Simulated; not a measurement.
LaSi3Ir:

```
CELL_PARAMETERS angstrom
-2.13900 2.13900 4.91500
2.13900 -2.13900 4.91500
2.13900 2.13900 -4.91500
ATOMIC_POSITIONS crystal
Ir 0.65530 0.65530 0.00000
La 0.00000 0.00000 0.00000
Si 0.41120 0.41120 0.00000
Si 0.26150 0.76150 0.50000
Si 0.76150 0.26150 0.50000
```

Program: an electronic-structure code. Alike in all runs: potentials or basis built-in PAW; cell as given; cutoff (eV) 420. Hardware: 2 threads of Intel(R) Xeon(R) 6975P-C (Granite Rapids), on a shared host.

Order these runs on this cell by their wall time, lowest first.
A. task band structure; level PBEsol; spin SOC, no magnetisation; k mesh 7 × 7 × 7; smearing fermi-dirac 0.05 eV; points for each segment of the path 14
B. task band structure; level RPBE; spin off; k mesh 9 × 9 × 9; smearing fermi-dirac 0.05 eV; points for each segment of the path 14
C. task single point; level PBE; spin off; k mesh 9 × 9 × 9; smearing gaussian 0.012 eV

C (5 s), B (11 s), A (61 s).
